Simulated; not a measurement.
**K3AlH6, one structure, two calculations**

Cell: a computed structure from the Materials Project (it need not be an observed phase), atoms as given.

```cif
data_K3AlH6
_symmetry_space_group_name_H-M 'P2_1/c'
_symmetry_Int_Tables_number 14
_cell_length_a 5.9751
_cell_length_b 6.0124
_cell_length_c 10.3266
_cell_angle_alpha 90.000
_cell_angle_beta 124.788
_cell_angle_gamma 90.000
loop_
_atom_site_label
_atom_site_type_symbol
_atom_site_symmetry_multiplicity
_atom_site_Wyckoff_symbol
_atom_site_fract_x
_atom_site_fract_y
_atom_site_fract_z
K1 K 2 d 0.5000 0.5000 0.0000
K3 K 4 e 0.2429 0.0283 0.7491
Al Al 2 a 0.0000 0.5000 0.5000
H9 H 4 e 0.1312 0.2618 0.4642
H13 H 4 e 0.7926 0.1711 0.0291
H17 H 4 e 0.2620 0.0195 0.2030
```

One atom of each set is listed.

First run. Level of theory: DFT, PBE, plane waves and PAW, scalar-relativistic, 420 eV cutoff, Γ-centred 6×5×4 k-points, Fermi–Dirac smearing 0.02 eV.

```tsv
site	V_zz (10²¹ V/m²)	η
K1	0.19	0.99
K3	-0.65	0.84
Al	-0.13	0.96
H9	0.62	0.03
H13	0.63	0.04
H17	0.63	0.05
```

Second run. The same atoms and settings, except that the functional is r2SCAN and the cutoff is 500 eV.

(1) Given the first result, estimate the second.

## Answers

(1) 

```tsv
site	V_zz	η	change of V_zz
K1	-0.20	0.88	–
K3	-0.72	0.84	-0.07
Al	-0.14	0.95	-0.01
H9	0.62	0.04	0.00
H13	0.63	0.05	0.00
H17	0.63	0.05	0.00
```

The largest change of V_zz along a kept axis is on K3, from -0.65 to -0.72. In per cent, |V_zz| changes by +10 on K, 0 on H (all sites that start above 0.5). On K1 the largest principal value lies along another axis in the second run, so the two V_zz can't be compared directly.

For the second run: With these PAW files V_zz is typically within 2 to 3 % of all-electron values, but misses above 10 % occur on Al.

Of two timed runs behind this (inputs of 20 atoms), the shorter needed 25 s of wall time and the longer 48 s, on one thread of Intel Xeon 6975P-C (Granite Rapids). Launch command: `dft run input.yaml --threads 1 --pin off --max-ram 2560MiB --backend cpu --events-out ev --progress --plain --runs-dir out`. The hosts were shared with other jobs. The program was a development build.
